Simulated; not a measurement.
A run of the program is set up as follows.

input.yaml

```yaml
crystal:
  lattice:
    - [2.97732247, 0.0, 0.0]
    - [0.0, 2.97732247, 0.0]
    - [0.0, 0.0, 2.97732247]
  atoms:
    - { symbol: Rh, position: [0.5, 0.5, 0.5] }
    - { symbol: Al, position: [0.0, 0.0, 0.0] }
hamiltonian:
  xc: pbesol
  pseudopotentials: { kind: paw }
kpoints:
  mp_grid: { grid: [9, 9, 9] }
scf:
  occupations: { method: fermi_dirac, width: 0.05 }
output:
  forces: true
  stress: true
  eigenvalues: true
relax:
  f_tol: 0.01
  max_steps: 40
  cell: { stress_tol: 0.05 }
```

Potentials or basis: built-in PAW.

Run with:

```sh
$ dft run input.yaml --threads 2 --pin off --max-ram 5632MiB --backend cpu --events-out ev --progress --plain --runs-dir out
```

Task: Estimate the relaxed cell.

Result: a = 2.972 Å, b = 2.972 Å, c = 2.972 Å, α = 90.00°, β = 90.00°, γ = 90.00°.

Task: What does it give for the band gap on the k mesh?

Result: None (metal or under the smearing width).

Task: What does it give for the space group after relaxing (to 0.05 Å)?

Result: Pm-3m (No. 221).

Task: Predict the relaxed volume.

Result: 13.12 Å³/atom.

The path:
```
step  energy change (eV)  largest force (eV/Å)  volume (Å³)
   1              0.0000                0.0000        26.39
   2             -0.0007                0.0000        26.21
   3             -0.0007                0.0000        26.24
   4             -0.0006                0.0000        26.24
```

Caveat: the plane-wave basis is chosen anew once the cell has moved, so the energies of steps on either side of that aren't comparable; the PAW data sets come from PBE, with cores solved anew for the run's functional, which leaves a small shift of forces and pressure.

The PBEsol cell relaxation behind this (2 atoms in its input) took 2 s (wall time) on 2 threads of Arm Neoverse V2, with a peak memory of 0.28 GiB. The host was shared with other jobs. The program was a development build.
